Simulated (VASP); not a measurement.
# BW2: relaxation of cell and atoms with LDA

BW2:

```
B W
1.0
    -2.78400    2.78400    2.37200
     2.78400   -2.78400    2.37200
     2.78400    2.78400   -2.37200
B W
2 4
Direct
  0.25000 0.25000 0.00000
  0.75000 0.75000 0.00000
  0.66920 0.16920 0.83840
  0.16920 0.33080 0.50000
  0.33080 0.83080 0.16160
  0.83080 0.66920 0.50000
```

```
Program                : VASP 6.6.1
Task                   : relaxation of cell and atoms
Functional             : LDA
Potentials or basis    : VASP PAW LDA potentials, release 64 (B, W_sv)
Cutoff                 : 600 eV
k mesh                 : 10 × 10 × 10
Occupations            : methfessel-paxton, width 0.1 eV
Spin                   : no spin polarisation
Target pressure        : 30.3 GPa
Further INCAR settings : ALGO = Normal; EDIFF = 1e-06; IBRION = 2; EDIFFG = -0.01; NSW = 90; ISIF = 3
Target pressure        : 30.3 GPa
```

- Relaxed volume: 11.16 Å³/atom
- Relaxed cell: a = 4.452 Å, b = 4.452 Å, c = 4.452 Å, α = 105.69°, β = 105.69°, γ = 117.33°
- Space group after relaxing (to 0.05 Å): I4/mcm (No. 140)
- Energy change on relaxing (the enthalpy is what falls): +67.4 meV/atom
- Ionic steps: 10
- Pressure after relaxing: 30.3 GPa
- Largest force after relaxing: 0.010 eV/Å
- Band gap on the k mesh: none (metal or under the smearing width)

Forces on the atoms (eV/Å):
```
B    0.000  0.000  0.000
B    0.000  0.000  0.000
W    0.007  0.007  0.000
W   -0.007  0.007  0.000
W   -0.007 -0.007  0.000
W    0.007 -0.007  0.000
```

Step by step:
```tsv
step	energy change (eV)	largest force (eV/Å)	pressure (GPa)	volume (Å³)
1	0.0000	0.1800	-7.54	73.54
2	20.1277	1.7317	367.96	46.83
3	0.2402	0.0742	23.40	67.94
4	0.3502	0.0514	28.08	67.25
5	0.4090	0.0399	30.38	66.93
6	0.3851	0.0447	29.49	67.06
7	0.3832	0.0197	29.50	67.05
8	0.3833	0.0187	29.49	67.05
9	0.4737	0.0202	32.86	66.58
10	0.4041	0.0097	30.31	66.93
```

Final structure:
```
B W
1.0
    -2.68862    2.68862    2.31489
     2.68862   -2.68862    2.31489
     2.68862    2.68862   -2.31489
B W
2 4
Direct
  0.25000 0.25000 0.00000
  0.75000 0.75000 0.00000
  0.66955 0.16955 0.83909
  0.16955 0.33045 0.50000
  0.33045 0.83045 0.16091
  0.83045 0.66955 0.50000
```

Levels at points of the mesh, in eV from the Fermi level:
```tsv
k point	band 28	band 29	band 30	band 31	band 32	band 33	band 34	band 35
(0.00, 0.00, 0.00)	-2.82	-1.80	-1.31	-0.01	0.88	0.88	1.59	2.72
(0.50, 0.00, 0.00)	-3.21	-1.62	-1.62	0.28	0.28	2.16	2.16	2.86
(0.50, 0.50, 0.00)	-2.30	-1.52	-0.69	-0.50	0.38	0.50	0.70	3.13
(0.50, 0.50, 0.50)	-2.10	-2.10	-1.92	-1.28	-0.09	-0.09	0.20	1.39
```

It took 19 min on 2 MPI ranks on Intel(R) Xeon(R) Platinum 8488C (Sapphire Rapids), with other jobs on the host, peak memory 0.37 GiB a rank.

Caveat: the cell is relaxed towards a set pressure, so the enthalpy falls and the energy may rise. The run has no spin-orbit coupling, so splittings on W are missing.
